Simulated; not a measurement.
EuZn2Sb2:

```
Eu Sb Zn
1.0
     4.51087    0.00000    0.00000
    -2.25543    3.90652    0.00000
     0.00000    0.00000    7.52255
Eu Sb Zn
1 2 2
Direct
  0.00000 0.00000 0.00000
  0.33333 0.66667 0.26743
  0.66667 0.33333 0.73257
  0.33333 0.66667 0.63850
  0.66667 0.33333 0.36150
```

The cell is a database's computed one.

- Program: an electronic-structure code
- Task: relaxation of cell and atoms
- Functional: RPBE
- Potentials or basis: built-in PAW
- Cutoff: 420 eV (not typed: the program's choice for these potentials)
- k mesh: 7 × 7 × 4
- Occupations: fermi-dirac, width 0.05 eV
- Spin: collinear spin, ferromagnetic start
- Starting moments: [7.0, 0.0, 0.0, 0.0, 0.0] μB

At the start: volume 26.51 Å³/atom.

Where does the relaxation end?

It ends after 6 steps and the volume is 28.00 Å³/atom (+5.6 %); space group P-3m1 (No. 164, to 0.05 Å); moment 6.95 μB per cell.

The path:
```
step  energy change (eV)  largest force (eV/Å)  volume (Å³)
   1              0.0000                0.2117       132.56
   2             -0.0490                0.1796       142.25
   3             -0.0630                0.0361       140.48
   4             -0.0641                0.0145       139.83
   5             -0.0642                0.0045       139.98
   6             -0.0673                0.0045       139.98
```

Final structure:
```
Eu Sb Zn
1.0
     4.61406    0.00000    0.00000
    -2.30703    3.99590    0.00000
     0.00000    0.00000    7.59212
Eu Sb Zn
1 2 2
Direct
  0.00000 0.00000 0.00000
  0.33333 0.66667 0.26495
  0.66667 0.33333 0.73505
  0.33333 0.66667 0.63886
  0.66667 0.33333 0.36114
```

Caveat: the plane-wave basis is chosen anew once the cell has moved, so the energies of steps on either side of that aren't comparable; a cell with one magnetic atom can't hold antiferromagnetic order, which such compounds often take; without U or exact exchange the f levels are misplaced, which can close gaps and shift moments and volumes; the PAW data sets come from PBE, with cores solved anew for the run's functional, which leaves a small shift of forces and pressure.

Time and hardware: the RPBE cell relaxation behind this (5 atoms in its input) took 69 s of wall time on 2 threads of Intel Xeon Platinum 8488C (Sapphire Rapids), with a peak memory of 0.7 GiB. Command: `dft run input.yaml --threads 2 --pin off --max-ram 5632MiB --backend cpu --events-out ev --progress --plain --runs-dir out`. The host was shared, and the program was a development build.
